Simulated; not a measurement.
LiSi:

```xyz
4
Lattice="0.0000 3.1106 3.1106 3.1106 0.0000 3.1106 3.1106 3.1106 0.0000" Properties=species:S:1:pos:R:3 pbc="T T T"
Si    3.1106    3.1106    3.1106
Si    4.6659    4.6659    4.6659
Li    1.5553    1.5553    1.5553
Li    0.0000    0.0000    0.0000
```

The cell comes from a database or a generator and needn't be the stable form of this composition.

```yaml
Program: an electronic-structure code
Task: relaxation of cell and atoms
Functional: PBE
Potentials_or_basis: built-in PAW
Cutoff: "420 eV (not typed: the program's choice for these potentials)"
k_mesh: 5 × 5 × 5
Occupations: fermi-dirac, width 0.05 eV
Spin: no spin polarisation
```

At the start: volume 15.05 Å³/atom.

Question: Where does the relaxation end?

Answer: It ends after 4 steps and the volume is 14.42 Å³/atom (-4.2 %); space group Fd-3m (No. 227, to 0.05 Å).

The path:
```
step  energy change (eV)  largest force (eV/Å)  volume (Å³)
   1              0.0000                0.0000        60.20
   2             -0.0143                0.0000        58.12
   3             -0.0147                0.0000        57.69
   4             -0.0145                0.0000        57.69
```

Final structure:
```cif
data_structure
_symmetry_space_group_name_H-M 'P 1'
_symmetry_Int_Tables_number 1
_cell_length_a 4.3371
_cell_length_b 4.3371
_cell_length_c 4.3371
_cell_angle_alpha 60.000
_cell_angle_beta 60.000
_cell_angle_gamma 60.000
_cell_volume 57.69
loop_
_atom_site_label
_atom_site_type_symbol
_atom_site_fract_x
_atom_site_fract_y
_atom_site_fract_z
_atom_site_occupancy
Si1 Si 0.50000 0.50000 0.50000 1
Si2 Si 0.75000 0.75000 0.75000 1
Li1 Li 0.25000 0.25000 0.25000 1
Li2 Li 0.00000 0.00000 0.00000 1
```

Caveat: the plane-wave basis is chosen anew once the cell has moved, so the energies of steps on either side of that aren't comparable.

Timing: the PBE cell relaxation behind this (4 atoms in its input) took 2 s of wall time on 2 threads of Intel Xeon at 2.7 GHz, with a peak memory of 0.33 GiB. Launch command: `dft run input.yaml --threads 2 --pin off --max-ram 5632MiB --backend cpu --events-out ev --progress --plain --runs-dir out`. The host was shared, and the program was a development build.
